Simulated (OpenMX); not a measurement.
# ZnSe (Stilleite) in OpenMX: convergence with ElectronicTemperature

Crystal: ZnSe (Stilleite).

```
Se Zn
1.0
     0.00000    2.83380    2.83380
     2.83380    0.00000    2.83380
     2.83380    2.83380    0.00000
Se Zn
1 1
Cartesian
  4.2495 4.2584 4.2524
  -0.0046 0.0199 -0.0044
```

The cell isn't the ideal one: atoms moved at random, drawn with an rms of 0.02 Å.

```yaml
Program: OpenMX 3.8.5
Task: convergence study
Functional: PBE
Potentials_or_basis: OpenMX 2013 PBE set, Se7.0-s3p2d2, Zn6.0H-s3p2d2, grid cutoff 500 Ry
k_mesh: 7 × 7 × 7
Occupations: fermi-dirac, width 0.25852 eV
Spin: no spin polarisation
```

These are the settings of the first run; the series varies ElectronicTemperature, with any setting tied to it.

Hardware: 1 thread of Arm Neoverse V1 (shared host).

| ElectronicTemperature | energy less the tightest run, at zero smearing (meV/atom) | SCF cycles | CPU time (s) | peak memory (GiB) |
| --- | --- | --- | --- | --- |
| 3000 K | 0.66 | 17 | 59 | 0.77 |
| 2000 K | 0.08 | 17 | 59 | 0.77 |
| 1200 K | 0.00 | 17 | 58 | 0.77 |
| 800 K | 0.00 | 17 | 58 | 0.77 |
| 500 K | 0.00 | 17 | 58 | 0.77 |
| 300 K | 0.00 | 17 | 58 | 0.77 |
| 150 K | 0.00 | 17 | 58 | 0.77 |
| 75 K | 0.00 | 17 | 59 | 0.77 |

Against the tightest run, the energy stays within 1 meV/atom from 3000 K on. The tightest run that finished is the yardstick and may itself not be fully converged.
